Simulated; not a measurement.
**GaN: ideal shear of a crystal plane**

All numbers below come from an electronic-structure code, DFT PBE, scalar-relativistic, plane waves, PAW. The runs took a 420 eV cutoff, a Γ-centred 10×10×4 mesh and Gaussian smearing (0.05 eV). No spin polarisation. Energies are free energies at this smearing, counted from the undisturbed cell; pressure is positive in compression.

The undisturbed cell (relaxed at this level; this zinc-blende form isn't the usual structure):

```
Ga N
1.0
     2.27424   -2.27424    0.00000
     2.27424    0.00000   -2.27424
     4.54848    4.54848    4.54848
Ga N
3 3
Cartesian
  3.6010 3.6010 3.6010
  3.6010 1.3268 1.3268
  3.6010 -0.9474 -0.9474
  7.0124 2.4639 2.4639
  2.4639 2.4639 2.4639
  2.4639 0.1897 0.1897
```

The cut lies on the cell's a–b face, a (1 -1 1) plane (indices in the standard cell, whose axes needn't be the Cartesian ones shown) of area 8.96 Å², between layers 1.97 Å apart. Vector c is tilted by f times 1·a + 0·b (length 3.216 Å) with the atoms' Cartesian places fixed: one unrelaxed fault a cell. The traction is dγ/du, the slope of γ against the slip u in Å. Some rows repeat others by symmetry and weren't run.

| f | γ (mJ/m²) | traction (GPa) |
| --- | --- | --- |
| 0.0000 | 0 | 0.0 |
| 0.1000 | 163 | 10.2 |
| 0.2000 | 648 | 19.5 |
| 0.3000 | 1364 | 23.6 |
| 0.4000 | 2047 | 16.9 |
| 0.5000 | 2336 | 0.0 |
| 0.6000 | 2047 | -16.9 |
| 0.7000 | 1364 | -23.6 |
| 0.8000 | 648 | -19.5 |
| 0.9000 | 163 | -10.2 |

Task: Read off the first barrier and the stress needed to climb it, and compare with Frenkel's sinusoid.

Result: The first sampled maximum lies at f = 0.500, a slip of 1.61 Å, with γ ≈ 2336 mJ/m², which stands in for the unstable fault energy γ_us, and the steepest sampled slope before it is 23.6 GPa. A sinusoid γ = γ_us sin²(πu/λ) with its maximum there has λ = 3.22 Å and a largest slope πγ_us/λ = 22.8 GPa (1 mJ/m² per Å = 0.01 GPa). The stand-in is too high: the stress and forces give a traction of 11.5 GPa across the line at this point, so it is no saddle, and slip that bends off the line crosses lower.

Task: Is there a metastable fault on this line?

Result: Apart from points where γ returns to about zero, no local minimum shows among the samples, so at this sampling the line offers no fault for a dislocation to split on; a fault can still lie off the line.

The cut is rigid; relaxing the faces lowers these energies and usually the stresses.

Cost: 6 runs of about 3 core-minutes in all, on Arm Neoverse V2 (shared hosts).